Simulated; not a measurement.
Formation energy of YbNi₂B₂C

Computed with an electronic-structure code (plane waves, PAW, 500 eV cutoff): r²SCAN, scalar-relativistic, collinear spin, 12×12×12 k-mesh, Gaussian smearing of 0.05 eV. The datasets are the program's generated set soft_2.

The chain of runs began from a structure of the Materials Project database, expanded in volume; all values here are this work's own. Such entries can be computed or ordered models and not known phases.

The structure is tetragonal, space group I4/mmm (No. 139). Conventional cell: a = 3.498 Å, b = 3.498 Å, c = 10.344 Å, α = 90.00°, β = 90.00°, γ = 90.00°. Around B (site symmetry 4mm) lie 1 C at 1.48 Å. Around C (site symmetry 4/mmm) lie 2 B at 1.48 Å. Ni (site symmetry -4m2) is surrounded by 4 B at 2.07 Å. Yb (site symmetry 4/mmm) is surrounded by 4 C at 2.47 Å. (Neighbours are counted to 15 % beyond the shortest distance.)

The elements were computed in their standard states with the same datasets, cutoff and functional. Total energies depend on the potentials used, so only differences within one code and one set of settings carry meaning.

Energy of the relaxed cell (6 atoms, smearing extrapolated to zero): -26064.249 eV. Elements, in eV/atom: B -156.554, C -251.670, Ni -5845.289, Yb -13805.836.

**Question.** What is the formation energy?

**Answer.** [-26064.249 − (2 × -156.554 + 1 × -251.670 + 2 × -5845.289 + 1 × -13805.836)] / 6 = -0.51 eV/atom, or -49 kJ per mole of atoms.

The value is for 0 K, without zero-point energy. A negative value shows stability against the elements alone, not against other compounds or structures.

Without a U the 4f levels of Yb lie too near the Fermi level, so their share of the states there, and what hangs on it, is overstated. Spin–orbit coupling, which matters for such heavy elements, is left out. The run wasn't fully tested for a lower electronic state. The starting moments died out; a magnetic state reached from other starts isn't excluded.

Time and hardware: the run behind this (6 atoms in its input, 2 SCF iterations) took 3.2 min of wall time on 4 threads of Intel Xeon Platinum 8175M (Skylake/Cascade Lake), with a peak memory of 2.2 GiB. Launch command: `dft run input.yaml --threads 4 --pin off --max-ram 7168MiB --backend cpu --events-out ev --progress --plain --runs-dir out`. The host was shared, and the program was a development build.
